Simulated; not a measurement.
The system is EuGe3Ir.

```xyz
5
Lattice="-2.2362 2.2362 5.0674 2.2362 -2.2362 5.0674 2.2362 2.2362 -5.0674" Properties=species:S:1:pos:R:3 pbc="T T T"
Ir    0.0000    0.0000    3.5240
Eu    0.0000    0.0000    0.0036
Ge    0.0000    0.0000    5.9226
Ge    0.0000    2.2362    2.4838
Ge    2.2362    0.0000    2.4838
```

The cell is a database's computed one.

Base run:

* Program: an electronic-structure code
* Functional: revPBE
* Potentials or basis: built-in PAW
* Cutoff: 420 eV (not typed: the program's choice for these potentials)
* k mesh: 8 × 8 × 8
* Occupations: fermi-dirac, width 0.05 eV
* Spin: collinear spin, ferromagnetic start
* Starting moments: [0.6, 7.0, 0.0, 0.0, 0.0] μB

Its results: band gap on the k mesh none (metal or under the smearing width); pressure 1.3 GPa; net moment 6.75 μB per cell; site moments Ir -0.03; Eu +6.70; Ge -0.01 μB; largest force 0.179 eV/Å.

Question: The run is repeated on the same cell with these changes: functional from revPBE to BLYP. What comes out?

Answer: Band gap on the k mesh none (metal or under the smearing width); pressure 5.6 GPa; net moment 6.76 μB per cell; site moments Ir -0.03; Eu +6.71; Ge -0.01 μB; largest force 0.244 eV/Å.

Caveats: spin-orbit coupling is left out, which moves the levels of the heavy elements; without U or exact exchange the f levels are misplaced, which can close gaps and shift moments and volumes; the PAW data sets come from PBE, with cores solved anew for the run's functional, which leaves a small shift of forces and pressure.

Wall times with 5 atoms in the input: BLYP band structure, 96 s; revPBE band structure, 1.8 min. They ran on 2 threads of Intel Xeon Platinum 8488C (Sapphire Rapids). Launch command: `dft run input.yaml --threads 2 --pin off --max-ram 5632MiB --backend cpu --events-out ev --progress --plain --runs-dir out`. This isn't a like-for-like benchmark. The hosts were shared with other jobs. The program was a development build.
